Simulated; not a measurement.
## Li2Cr2H4O9: gradients before and after relaxing the atoms

Start: a computed structure from the Materials Project (it need not be an observed phase).

Space group C2/c (No. 15); a = 7.6142, b = 7.8456, c = 12.9730 Å, β = 96.36°.

```csv
site,Wyckoff,site symmetry,x,y,z
Li1,4c,-1,0.2500,0.7500,0.5000
Li3,4e,2,0.5000,0.7228,0.7500
Cr,8f,1,0.6249,0.3640,0.8599
H9,8f,1,0.5011,0.9203,0.5990
H13,8f,1,0.3325,0.9664,0.6505
O17,4e,2,0.5000,0.4655,0.7500
O19,8f,1,0.7376,0.2043,0.8190
O23,8f,1,0.2599,0.0061,0.9166
O27,8f,1,0.5111,0.2970,0.5612
O31,8f,1,0.4006,0.8682,0.6296
```

One atom of each set is listed; the run and its k-mesh use a cell of 34 atoms with edges of 5.47, 5.47, 12.97 Å.

Method: Kohn–Sham DFT, PBE, plane waves and PAW, scalar-relativistic, 420 eV cutoff, Γ-centred 4×4×2 k-points, Fermi–Dirac smearing 0.02 eV.

The largest force at the start is 0.66 eV/Å. Relaxing the ions at fixed cell moves them by 0.186 Å at most (atom 14, H) and 0.095 Å rms.

| site | moved (Å) | first shell before | first shell after | V_zz before (10²¹ V/m²) | η before |
| --- | --- | --- | --- | --- | --- |
| Li1 | 0.000 | 6 O at 2.10–2.20 Å | 6 O at 2.09–2.22 Å | -0.073 | 0.56 |
| Li3 | 0.085 | 5 O at 2.01–2.28 Å | 5 O at 2.01–2.33 Å | 0.090 | 0.18 |
| Cr | 0.035 | 4 O at 1.62–1.81 Å | 4 O at 1.61–1.80 Å | 4.24 | 0.27 |
| H9 | 0.120 | 1 O at 0.99 Å | 1 O at 0.99 Å | 3.47 | 0.11 |
| H13 | 0.186 | 1 O at 0.98 Å | 1 O at 0.99 Å | 3.62 | 0.11 |
| O17 | 0.035 | 2 Cr at 1.81 Å, 1 Li at 2.02 Å | 2 Cr at 1.80 Å, 1 Li at 2.07 Å | 6.22 | 0.65 |
| O19 | 0.046 | 1 Cr at 1.64 Å; also 1 H at 1.99 Å | 1 Cr at 1.63 Å; also 1 H at 1.88 Å | -4.43 | 0.66 |
| O23 | 0.032 | 1 Cr at 1.63 Å; also 1 H at 1.97 Å | 1 Cr at 1.62 Å; also 1 H at 1.89 Å | -4.64 | 0.72 |
| O27 | 0.064 | 1 Cr at 1.62 Å, 1 Li at 2.10 Å, angle 160° | 1 Cr at 1.61 Å, 1 Li at 2.09 Å, angle 162° | -4.26 | 0.58 |
| O31 | 0.123 | 2 H at 0.98–0.99 Å, 2 Li at 2.01–2.14 Å | 2 H at 0.99 Å, 2 Li at 2.01–2.22 Å | -13.61 | 0.82 |

Problem. What are V_zz and η after the relaxation?

Solution. 

```tsv
site	V_zz after	η after	change of V_zz
Li1	-0.052	0.94	+0.02
Li3	0.12	0.14	+0.03
Cr	4.27	0.37	+0.03
H9	3.48	0.11	+0.01
H13	3.44	0.12	-0.18
O17	6.03	0.76	-0.19
O19	-4.27	0.67	+0.16
O23	-4.57	0.74	+0.07
O27	-4.10	0.60	+0.16
O31	-13.42	0.78	+0.19
```

The largest change of V_zz is on O31, from -13.61 to -13.42. In per cent, |V_zz| changes by +1 on Cr, -5 to 0 on H, -4 to -1 on O (all sites that start above 0.5).

With these PAW files V_zz is typically within 2 to 3 % of all-electron values, but misses above 10 % occur on Li. The lattice is static: at room temperature water may turn and average the couplings of its hydrogen.

Timing: of two timed runs behind this (inputs of 34 atoms), the shorter took 57 s of wall time and the longer 2.7 min, on one thread of Intel Xeon Platinum 8488C (Sapphire Rapids). Launch command: `dft run input.yaml --threads 1 --pin off --max-ram 3072MiB --backend cpu --events-out ev --progress --plain --runs-dir out`. The hosts were shared, and the program was a development build.
